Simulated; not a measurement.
## Barrier of one jump, Na in SiC

Method: DFT PBE, scalar-relativistic, plane waves, PAW. (420 eV cutoff, 2×2×2 k-mesh, Gaussian smearing of 0.02 eV, no spin polarisation)

In a supercell of 32 host sites with charge +1, interstitial Na hops to an equivalent place, moving 2.54 Å between the relaxed ends. Climbing-image nudged elastic band at fixed cell with images 0 (start) to 6 (end), the path measured over all atoms, converged to 0.05 eV/Å; the order of the saddle wasn't checked, and the small cell leaves errors of about a tenth of an eV.

Start:

```
CELL_PARAMETERS angstrom
6.18387 0.00000 0.00000
-3.09194 5.35539 0.00000
0.00000 0.00000 10.14858
ATOMIC_POSITIONS crystal
Si 0.17160 0.34320 0.25514
Si 0.16699 0.33398 0.74804
Si 0.17160 0.82840 0.25514
Si 0.16699 0.83301 0.74804
Si 0.66667 0.33333 0.25509
Si 0.66667 0.33333 0.73769
Si 0.65680 0.82840 0.25514
Si 0.66602 0.83301 0.74804
Si 0.33253 0.16626 0.49979
Si 0.35503 0.17751 0.99020
Si 0.33333 0.66667 0.50222
Si 0.33333 0.66667 0.99942
Si 0.83374 0.16626 0.49979
Si 0.82249 0.17751 0.99020
Si 0.83374 0.66747 0.49979
Si 0.82249 0.64497 0.99020
C 0.16723 0.33446 0.43964
C 0.16661 0.33322 0.93707
C 0.16723 0.83277 0.43964
C 0.16661 0.83339 0.93707
C 0.66667 0.33333 0.44106
C 0.66667 0.33333 0.92392
C 0.66554 0.83277 0.43964
C 0.66678 0.83339 0.93707
C 0.34365 0.17182 0.18904
C 0.33119 0.16559 0.68663
C 0.33333 0.66667 0.18775
C 0.33333 0.66667 0.68846
C 0.82818 0.17182 0.18904
C 0.83441 0.16559 0.68663
C 0.82818 0.65635 0.18904
C 0.83441 0.66881 0.68663
Na 0.00000 0.00000 0.09513
```

Atom 33 jumps to (0.000, 0.000, -1.572) Å.

Give the energy along the band and the structure at its top.

```tsv
image	path (Å)	E − E(0) (eV)	Na x (Å)	Na y (Å)	Na z (Å)	force on Na (eV/Å)
0	0.00	0.000	0.000	0.000	0.965	0.00
1	0.45	1.028	0.000	0.000	0.557	3.95
2	0.89	3.124	0.000	0.000	0.128	4.14
3	1.34	4.202	0.000	0.000	-0.312	0.00
4	1.78	3.088	0.000	0.000	-0.753	4.34
5	2.23	0.962	0.000	0.000	-1.180	3.84
6	2.67	0.000	0.000	0.000	-1.572	0.00
```

Barrier 4.20 eV. Image 3:
```
CELL_PARAMETERS angstrom
6.18387 0.00000 0.00000
-3.09194 5.35539 0.00000
0.00000 0.00000 10.14858
ATOMIC_POSITIONS crystal
Si 0.16791 0.33583 0.24974
Si 0.16975 0.33950 0.74726
Si 0.16791 0.83209 0.24974
Si 0.16975 0.83025 0.74726
Si 0.66667 0.33333 0.25659
Si 0.66667 0.33333 0.73762
Si 0.66417 0.83209 0.24974
Si 0.66050 0.83025 0.74726
Si 0.33067 0.16533 0.49909
Si 0.37351 0.18676 0.00420
Si 0.33333 0.66667 0.49618
Si 0.33333 0.66667 0.00223
Si 0.83467 0.16533 0.49909
Si 0.81324 0.18676 0.00420
Si 0.83467 0.66933 0.49909
Si 0.81324 0.62649 0.00420
C 0.16617 0.33233 0.43603
C 0.17747 0.35494 0.93626
C 0.16617 0.83383 0.43603
C 0.17747 0.82253 0.93626
C 0.66667 0.33333 0.44109
C 0.66667 0.33333 0.92475
C 0.66767 0.83383 0.43603
C 0.64506 0.82253 0.93626
C 0.33753 0.16876 0.18821
C 0.33071 0.16535 0.68723
C 0.33333 0.66667 0.18861
C 0.33333 0.66667 0.68202
C 0.83124 0.16876 0.18821
C 0.83465 0.16535 0.68723
C 0.83124 0.66247 0.18821
C 0.83465 0.66929 0.68723
Na 0.00000 0.00000 0.96927
```

Cost: 1 run of about 7.7 core-minutes, on Arm Neoverse V1 (shared hosts).